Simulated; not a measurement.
# Cd2SeS (P3m1): band structure with PBE0

Aim: the band structure of Cd2SeS with PBE0.

Program: an electronic-structure code. These are calculated values, not measurements. Logs are shortened: lines on timing, memory, paths and dates and some standing lists are left out, and cuts for length are marked.

### Step 1. The structure

Symmetry: P3m1, No. 156, trigonal system. The conventional cell has a = 4.298 Å, b = 4.298 Å, c = 7.008 Å, α = 90.00°, β = 90.00°, γ = 120.00°. Cd (site symmetry 3m) is surrounded by 3 S at 2.60 Å and 1 Se at 2.69 Å. Around Cd (site symmetry 3m) lie 1 S at 2.58 Å and 3 Se at 2.66 Å. Around Se (site symmetry 3m) lie 4 Cd at 2.66 to 2.69 Å. S (site symmetry 3m) is surrounded by 4 Cd at 2.58 to 2.60 Å.

The cell comes from a database or a generator and needn't be the stable form of this composition.

### Step 2. Band structure, PBE0

input

```
crystal:
  lattice:
    - [4.2976524075, 0.0, 0.0]
    - [-2.1488262038, 3.7218761616, 0.0]
    - [0.0, 0.0, 7.0078730001]
  atoms:
    - { symbol: Cd, position: [0.3333333333, 0.6666666667, 0.009644] }
    - { symbol: Cd, position: [0.0, 0.0, 0.490227] }
    - { symbol: Se, position: [0.3333333333, 0.6666666667, 0.625746] }
    - { symbol: S, position: [0.0, 0.0, 0.122382] }
hamiltonian:
  xc: pbe0
  pseudopotentials: { kind: paw }
kpoints:
  mp_grid: { grid: [6, 6, 4] }
  band_path:
    path:
      - [[0.0, 0.0, 0.0], [0.5, 0.0, 0.0], [0.3333333333, 0.3333333333, 0.0], [0.0, 0.0, 0.0], [0.0, 0.0, 0.5], [0.5, 0.0, 0.5], [0.3333333333, 0.3333333333, 0.5], [0.0, 0.0, 0.5]]
      - [[0.5, 0.0, 0.5], [0.5, 0.0, 0.0]]
      - [[0.3333333333, 0.3333333333, 0.0], [0.3333333333, 0.3333333333, 0.5]]
    npoints: 4
scf:
  occupations: { method: fermi_dirac, width: 0.05 }
  n_extra_bands: 10
output:
  forces: true
  stress: true
  eigenvalues: true
  fatbands: false
```

Potentials or basis: built-in PAW.

The program printed:

```text
Warning: output.stress: scf.convergence.dr2_threshold = 1e-7 eV (the SCF's general default) is looser than the 4e-10 eV advised for a printed stress (1e-10 eV for each atom of the cell: 4). What an SCF threshold leaves in a stress goes as its square root, and in the free energy as the threshold itself, and one threshold admits the most on a small cell: of the crystals measured, under no hybrid functional and no lock of the moments, on runs that ended without the residual-converged pass, on stresses that held no estimate of that error, the worst erred by over 100 MPa in a component at 1e-7 eV an atom and by under 5 at 1e-10. Set scf.convergence.dr2_threshold to 4e-10 eV or tighter. The threshold is an SCF's pass mark: one that does not reach it within its budget of iterations ends unconverged, or closes short of it on a stop that the run arms, and scf.convergence.dr2_threshold's page says what that costs each kind of run
Warning: output.stress: scf.exx.energy_threshold = 1e-6 eV is looser than the 4e-8 eV advised for a stress under a hybrid functional (1e-8 eV for each atom of the cell: 4). Every SCF of the exchange loop can meet its threshold on dr2 while the loop round them stops early: no threshold on dr2 bounds what that leaves in the stress. Set scf.exx.energy_threshold to 4e-8 eV or tighter. The threshold is the loop's pass mark: a loop that does not reach it within its budget of cycles ends unconverged, and scf.exx.energy_threshold's page has the law
scf.n_extra_bands = 10 over 31 filled bands (N_el = 62.0): the run solves 41 bands
GPUs: using 1 of 1 available (devices: 1).
Engine: dft, x86_64-unknown-linux-gnu
Pseudopotentials: kind: paw
Pseudopotential: Cd, paw, valence charge 20, recommended cutoff 420 eV (normal), Cd.paw
Pseudopotential: Se, paw, valence charge 16, recommended cutoff 420 eV (normal), Se.paw
Pseudopotential: S, paw, valence charge 6, recommended cutoff 420 eV (normal), S.paw
Functional definition: PBE0
  parameter a = 0.25
  parameter kappa = 0.804
  parameter beta = 0.06672455060314922
  exchange = (1 - a)*pbe_x(kappa = kappa, mu = beta*pi^2/3) + a*exact_x
  correlation = pbe_c(beta = beta)
device memory: the entry about to start is reckoned to put 1.4 GiB on a device that reports 72.3 GiB free (of which the cap on the GPU budget leaves the run 18.0 GiB)
GPU FFT provider: cuFFT
GPU libraries: cuBLAS 13.8.2, cuFFT 12.4.0, cuSOLVER 12.3.4
Crystal: 4 atoms, lattice volume = 112.093 Å³
Basis set: ecut = 420 eV, 2189 PW (Γ), exchange–correlation on 60×60×96 points (8 copies of the dense FFT grid, shifted against one another)
Bands: 41, of which v1, the nominal top of the filled ones, is band 31 counted from 1 (30 counted from 0)
Symmetry: 6 space group operations
Space group: P3m1 (ITA 156), of the structure as read, at distance tolerance 4.8e-5 Å
k-points: 24 of 144 (time reversal used)
Non-local potential: Cd, projectors of the file, l = 0: 3, l = 1: 2, l = 2: 2, l = 3: 1
Non-local potential: Se, projectors of the file, l = 0: 2, l = 1: 2, l = 2: 3, l = 3: 1
Non-local potential: S, projectors of the file, l = 0: 2, l = 1: 2, l = 2: 2
PAW form: soft (Blöchl's): semilocal exchange-correlation on the pseudo side does not see the compensation charge
PAW frozen core: Cd, regenerated for the run's functional, and the local potential with it (the file was generated under x = pbe(κ = 0.804, μ = 0.2195149727645171), c = pbe(β = 0.06672455060314922))
PAW frozen core: Se, regenerated for the run's functional, and the local potential with it (the file was generated under x = pbe(κ = 0.804, μ = 0.2195149727645171), c = pbe(β = 0.06672455060314922))
PAW frozen core: S, regenerated for the run's functional, and the local potential with it (the file was generated under x = pbe(κ = 0.804, μ = 0.2195149727645171), c = pbe(β = 0.06672455060314922))
PAW one-centre angular grid: Cd, 590 points (default); XC on 64 Gauss nodes
PAW one-centre angular grid: Se, 590 points (default); XC on 64 Gauss nodes
PAW one-centre angular grid: S, 110 points (default); XC on 64 Gauss nodes
Initial density: superposition of atomic densities (neutral atoms: chi_scale 0, normalization atom), corrected by the library's trained network
Initial wavefunctions: pseudopotential atomic-orbital guess
GPU buffer pool allocated for 43200 grid points (all kernels)
GPU transforms: local potential and band sums: pruned to the plane-wave sphere, on 30×30×48
Functional: x = pbe(κ = 0.804, μ = 0.2195149727645171), c = pbe(β = 0.06672455060314922), warm-up for x = 0.75 pbe(κ = 0.804, μ = 0.2195149727645171) + 0.25 exact, c = pbe(β = 0.06672455060314922)
[... 33 lines left out ...]
Frozen-core exchange: fock
SCF iter   1: F=—  HF=-22891.104620 eV  |F-HF|=—  |Δ(HF+E_count)|=         —  Δρ=4.98e-5  dr2=1.30e-6  ethr=9.08e-7  ⟨swp⟩=4.8  Hψ=2305  notcnv=0
preconditioner: auto → none  [insulator: Δε(μ)=2.236 eV  Ē_g=15.487 eV  σ=0.050 eV  W_gap=1.00  n_scr=34 (ndim 8)  ℏωp=21.0 eV  f_vac=0.187  D(μ)=0.00/eV (n_scr^D=0)]
SCF iter   2: F=—  HF=-22891.104622 eV  |F-HF|=—  |Δ(HF+E_count)|=   1.71e-6  Δρ=2.34e-5  dr2=5.43e-7  ethr=1.60e-9  ⟨swp⟩=4.2  Hψ=2943  notcnv=0
SCF iter   3: F=—  HF=-22891.104622 eV  |F-HF|=—  |Δ(HF+E_count)|=   9.15e-8  Δρ=7.62e-6  dr2=3.20e-8  ethr=6.46e-10  ⟨swp⟩=3.0  Hψ=2104  notcnv=0
SCF iter   4: F=—  HF=-22891.104622 eV  |F-HF|=—  |Δ(HF+E_count)|=   7.29e-8  Δρ=3.80e-6  dr2=7.82e-9  ethr=4.25e-11  ⟨swp⟩=4.7  Hψ=2808  notcnv=0  defer=8
SCF iter   5: F=-22891.104622 eV  HF=-22891.104622 eV  |F-HF|=1.89e-10  |Δ(HF+E_count)|=   1.29e-9  Δρ=7.48e-7  dr2=8.15e-10  ethr=1.21e-11  ⟨swp⟩=3.0  Hψ=2248  notcnv=0
SCF 3 converged in 5 iterations: F = -22891.104622 eV  dr2 = 8.15e-10
  Residual-converged pass: ⟨swp⟩=2.8  Hψ=1766  notcnv=0  max |occ|·‖R‖ = 6.2e-7 eV (tolerance 6.3e-7 eV)  dr2=8.19e-10  dr2_onsite=1.71e-10  max |Δocc| = 3.2e-20
hybrid outer 2: dexx = +1.826e-6 eV, tail = 7.51e-8 eV, Δε = 4.14e-3 eV (about 1.47e-4 eV left of the loop's levels), ΔF = 4.36e-3 eV/Å (tail 1.11e-3)
GPU FFT provider: cuFFT
GPU libraries: cuBLAS 13.8.2, cuFFT 12.4.0, cuSOLVER 12.3.4
GPU buffer pool allocated for 43200 grid points (all kernels)
GPU transforms: local potential and band sums: pruned to the plane-wave sphere, on 30×30×48
Exchange kernel: α = 0.2500, full range, Wigner–Seitz truncation, v(0) = 21941.3858 eV·Å³, q-mesh 6×6×4, nearest image of the exchange supercell L = 25.79 Å, pair-density grid 20×20×32, without the augmentation charges, whose exchange is taken in its separable form by FFT convolution over the k-point mesh (sized by the pseudopotential files, 25×25×48 at the most), smooth part of the exact exchange by density-matrix convolution in up to 7.28 GiB of GPU memory as planned if the GPU has room (build and FFT work areas not counted)
Frozen-core exchange: fock
SCF iter   1: F=—  HF=-22891.104623 eV  |F-HF|=—  |Δ(HF+E_count)|=         —  Δρ=2.28e-6  dr2=2.94e-9  ethr=6.06e-10  ⟨swp⟩=6.5  Hψ=2273  notcnv=0
preconditioner: auto → none  [insulator: Δε(μ)=2.237 eV  Ē_g=15.487 eV  σ=0.050 eV  W_gap=1.00  n_scr=34 (ndim 8)  ℏωp=21.0 eV  f_vac=0.187  D(μ)=0.00/eV (n_scr^D=0)]
SCF iter   2: F=-22891.104623 eV  HF=-22891.104623 eV  |F-HF|=0.00e0  |Δ(HF+E_count)|=  2.58e-10  Δρ=5.84e-7  dr2=2.22e-10  ethr=4.47e-12  ⟨swp⟩=4.0  Hψ=2273  notcnv=0
SCF 4 converged in 2 iterations: F = -22891.104623 eV  dr2 = 2.22e-10
  Residual-converged pass: ⟨swp⟩=3.0  Hψ=1796  notcnv=0  max |occ|·‖R‖ = 6.4e-7 eV (tolerance 6.4e-7 eV)  dr2=2.24e-10  dr2_onsite=1.95e-11  max |Δocc| = 1.9e-20
hybrid outer 3: dexx = +9.959e-10 eV, tail = 5.22e-10 eV, Δε = 1.79e-4 eV (about 2.43e-5 eV left of the loop's levels), ΔF = 1.93e-4 eV/Å (tail 2.12e-4)
device memory: the entry about to start is reckoned to put 0.9 GiB on a device that reports 73.0 GiB free (of which the cap on the GPU budget leaves the run 18.0 GiB)
NSCF: frozen V_eff on 39 k-points, pencils in batches of 32, up to order 184
hybrid SCF converged: 3 outer / 13 inner (+3 warm-up), last move |dexx| = 9.96e-10 eV, tail = 5.22e-10 eV
Stability not checked: this state was not tested for a lower state beside it, because the functional holds exact exchange (a hybrid, or Hartree-Fock), whose exchange loop this test does not read (fock_operator; see scf.lower_state_search)
Free energy (F): -22891.104623 eV
Frozen-core exchange: fock
Harris-Foulkes:  -22891.104623 eV  (|F-HF|=0.00e0)
Internal energy: -22891.104623 eV  (E = F + TS)
E sigma→0 (E₀):  -22891.104623 eV
Fermi energy:    6.731769 eV
--- Per-component energies (eV) ---
  E_band       = -1632.135675
  E_kinetic    = 1234.380800
  E_local      = -10821.565190  (includes V_loc(G=0)·N_el)
  E_nonlocal   = -498.883392
  E_hartree    = 5076.735037
  E_xc         = -426.041175
  E_vxc        = -483.142837  (∫ρ·V_xc dr)
  E_exx        = -281.829705  (= α·E_x^exact, valence–valence)
  E_paw        = -10533.435871  (= ΣΔE_a)
  E_vpaw       = -652.735469  (= ΣTr[D̂ρ^β])
  E_aug_tail   = -0.000592  (compensation charges beyond the density's cutoff)
  E_ewald      = -6638.060231
  E_core_change = -2.404305  (= ΣΔE_core)
  E_smearing   = -0.000000  (= −TS)
  E_closure    = 0.000000  (closes the sum)
  Σ components = -22891.104623   (vs F -22891.104623, Δ=0.00e0)
--- Forces (eV/Å), atoms counted from 1 ---
  atom   1  Cd     0.00000000     0.00000000     0.02118124
  atom   2  Cd    -0.00000000    -0.00000000    -0.02245837
  atom   3  Se     0.00000000     0.00000000     0.00009415
  atom   4  S     -0.00000000    -0.00000000     0.00117858
  max |Σ_I F_I| component: 4.40e-6 eV/Å
--- Stress (GPa, compression-positive) ---
       -1.616674       0.000000       0.000000
        0.000000      -1.616674      -0.000000
        0.000000      -0.000000      -1.661029
  P = ⅓ Tr σ = -1.6315 GPa (-16.315 kbar)
--- Band table (eV; the first three rows and the last of 24) ---
  k-point 0: bands = ["-101.1455", "-101.0396", "-60.8809", "-60.8667", "-60.8667", "-60.7676", "-60.7676", "-60.7536", "-44.5007", "-44.4969", "-44.4969", "-44.4893", "-44.4893", "-7.8988", "-7.5150", "-3.4955", "-3.4955", "-3.4744", "-3.3678", "-3.3678", "-3.1759", "-3.1759", "-3.0600", "-3.0600", "-2.7804", "1.0602", "4.5957", "4.5957", "5.4042", "5.5867", "5.5867", "7.8237", "9.6077", "13.4136", "13.4136", "13.7248", "14.5658", "14.5658", "14.8172", "16.8405", "16.8405"]
  k-point 1: bands = ["-101.1455", "-101.0396", "-60.8808", "-60.8667", "-60.8667", "-60.7676", "-60.7676", "-60.7535", "-44.5007", "-44.4969", "-44.4969", "-44.4893", "-44.4893", "-7.8424", "-7.5671", "-3.4929", "-3.4929", "-3.4272", "-3.3755", "-3.3755", "-3.1690", "-3.1690", "-3.0627", "-3.0627", "-2.9588", "1.5928", "4.3833", "4.6652", "4.6652", "5.5007", "5.5007", "8.7368", "9.6927", "13.1998", "13.4876", "13.4876", "14.1892", "14.2721", "14.2721", "17.1441", "17.3302"]
  k-point 2: bands = ["-101.1455", "-101.0396", "-60.8809", "-60.8667", "-60.8667", "-60.7676", "-60.7676", "-60.7536", "-44.5007", "-44.4969", "-44.4969", "-44.4893", "-44.4893", "-7.7322", "-7.6730", "-3.4898", "-3.4898", "-3.3834", "-3.3834", "-3.3002", "-3.2033", "-3.1618", "-3.1618", "-3.0658", "-3.0658", "2.7561", "2.9603", "4.7520", "4.7520", "5.3979", "5.3979", "9.4925", "9.7645", "12.8922", "13.4280", "13.7263", "13.7263", "13.8427", "13.8427", "17.6313", "17.8213"]
  k-point 23: bands = ["-101.1455", "-101.0396", "-60.8809", "-60.8668", "-60.8665", "-60.7677", "-60.7675", "-60.7536", "-44.5008", "-44.4968", "-44.4968", "-44.4894", "-44.4894", "-7.4751", "-7.3800", "-3.3623", "-3.3600", "-3.3098", "-3.2703", "-3.1829", "-3.1694", "-3.1025", "-3.0917", "-2.6576", "-2.6362", "1.2939", "1.4443", "2.8644", "3.2231", "4.2083", "4.5071", "11.1733", "11.1993", "12.8209", "13.1672", "13.2800", "13.9970", "16.1641", "16.3090", "16.3690", "16.7084"]
```

Run time: 1.9 min. Hardware: 1 × NVIDIA H100 80GB HBM3 with 2 threads of AMD EPYC 7R13 (Zen 3), shared host; peak memory 4 GiB.

Results:

- Free energy: -22891.1046 eV
- Pressure: -1.6 GPa
- Largest force: 0.022 eV/Å
- Band gap on the k mesh: 2.24 eV, direct
- Band gap along the path: 2.24 eV, direct

Forces in eV/Å, atoms in the order of the input:
```
Cd   0.000  0.000  0.021
Cd   0.000  0.000 -0.022
Se   0.000  0.000  0.000
S    0.000  0.000  0.001
```

Levels at the corners of the path, in eV from the valence-band top:
| point | band 28 | band 29 | band 30 | band 31 | band 32 | band 33 | band 34 | band 35 |
| --- | --- | --- | --- | --- | --- | --- | --- | --- |
| Γ | -0.99 | -0.18 | 0.00 | 0.00 | 2.24 | 4.02 | 7.83 | 7.83 |
| M | -2.76 | -2.02 | -1.41 | -0.80 | 4.91 | 5.16 | 6.42 | 7.82 |
| K | -3.19 | -2.09 | -1.86 | -1.77 | 5.95 | 6.27 | 6.70 | 8.52 |
| Γ | -0.99 | -0.18 | 0.00 | 0.00 | 2.24 | 4.02 | 7.83 | 7.83 |
| A | -0.83 | -0.83 | -0.19 | -0.19 | 3.91 | 4.18 | 7.31 | 7.84 |
| L | -1.73 | -1.60 | -1.31 | -1.17 | 4.67 | 4.70 | 6.58 | 6.77 |
| H | -2.72 | -2.36 | -1.38 | -1.08 | 5.59 | 5.61 | 7.23 | 7.58 |
| A | -0.83 | -0.83 | -0.19 | -0.19 | 3.91 | 4.18 | 7.31 | 7.84 |
| L | -1.73 | -1.60 | -1.31 | -1.17 | 4.67 | 4.70 | 6.58 | 6.77 |
| M | -2.76 | -2.02 | -1.41 | -0.80 | 4.91 | 5.16 | 6.42 | 7.82 |
| K | -3.19 | -2.09 | -1.86 | -1.77 | 5.95 | 6.27 | 6.70 | 8.52 |
| H | -2.72 | -2.36 | -1.38 | -1.08 | 5.59 | 5.61 | 7.23 | 7.58 |

Caveat: the PAW data sets come from PBE, with cores solved anew for the run's functional, which leaves a small shift of forces and pressure; the thresholds are loose for stress.
